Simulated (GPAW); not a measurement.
Set up this calculation in GPAW 26.7.0, as an ASE script.

| Item | Value |
| --- | --- |
| Task | relaxation of cell and atoms |
| Functional | PBE |
| Dispersion | D4 |
| Potentials or basis | GPAW PAW data sets (gpaw-data 1.2.1) |
| Cutoff | 600 eV |
| Basis | pw |
| k mesh | 9 × 9 × 4 |
| Occupations | fermi-dirac, width 0.05 eV |
| Spin | no spin polarisation |
| Target pressure | 20 GPa |
| Maxiter | 150 |
| Optimizer | BFGS |
| Fmax | 0.02 eV/Å |
| Max steps | 40 |
| Target pressure | 20 GPa |
| Convergence | density=1e-05 forces=0.0001 |

Crystal: MoS2.

```
CELL_PARAMETERS angstrom
3.22746 0.00000 0.00000
-1.61373 2.79507 0.00000
0.00000 0.00000 6.31247
ATOMIC_POSITIONS crystal
Mo 0.00000 0.00000 0.50000
S 0.66667 0.33333 0.74468
S 0.33333 0.66667 0.25532
```

Measurements of this composition are mostly on another form, of space group No. 194.

One way to write it, as run:

run.py

```python
from ase import Atoms
from ase.calculators.mixing import SumCalculator
from ase.filters import FrechetCellFilter
from ase.io import write
from ase.optimize import BFGS
from ase.units import GPa
from dftd4.ase import DFTD4
from gpaw import GPAW, PW

atoms = Atoms(['Mo', 'S', 'S'],
              cell=[[3.2274645616, 0.0, 0.0],
                    [-1.6137322808, 2.7950663001, 0.0],
                    [0.0, 0.0, 6.31247342]],
              scaled_positions=[[0.0, 0.0, 0.5],
                                [0.6666666667, 0.3333333333, 0.74468068],
                                [0.3333333333, 0.6666666667, 0.25531932]],
              pbc=True)

calc = GPAW(mode=PW(600),
            xc='PBE',
            kpts={'size': (9, 9, 4), 'gamma': True},
            occupations={'name': 'fermi-dirac', 'width': 0.05},
            nbands=25,
            convergence={'density': 1e-05, 'forces': 0.0001},
            maxiter=150,
            txt='gpaw.txt')
atoms.calc = SumCalculator([calc, DFTD4(method='pbe')])
opt = BFGS(FrechetCellFilter(atoms, scalar_pressure=20 * GPa), trajectory='relax.traj', logfile='-')
done = opt.run(fmax=0.02, steps=40)
calc.write('gs.gpw')
write('result.traj', atoms)
print('Converged:', done)
print('Cell:', atoms.cell.cellpar().round(4))
print('Volume:', round(atoms.get_volume(), 4))
print(atoms.get_scaled_positions().round(5))
```

Potentials or basis: GPAW PAW data sets (gpaw-data 1.2.1), pw.

Run with:

```bash
$ OMP_NUM_THREADS=1 python run.py
```

It gave:

```
Relaxed volume                                         : 13.94 Å³/atom
Relaxed cell                                           : a = 3.064 Å, b = 3.064 Å, c = 5.142 Å, α = 90.00°, β = 90.00°, γ = 120.00°
Space group after relaxing (to 0.05 Å)                 : P-3m1 (No. 164)
Energy change on relaxing (the enthalpy is what falls) : +129.1 meV/atom
Ionic steps                                            : 12
Pressure after relaxing                                : 20.1 GPa
Largest force after relaxing                           : 0.005 eV/Å
Band gap on the k mesh                                 : none (metal or under the smearing width)
Dispersion energy per atom                             : -0.538 eV
```

Caveat: the real-space grid changes only in steps as the cell moves; the volume moved by over 15 % at a fixed basis, so the end points are rough.

Run time: 15 min on 1 thread of Arm Neoverse V1 (shared host), peak memory 0.57 GiB.
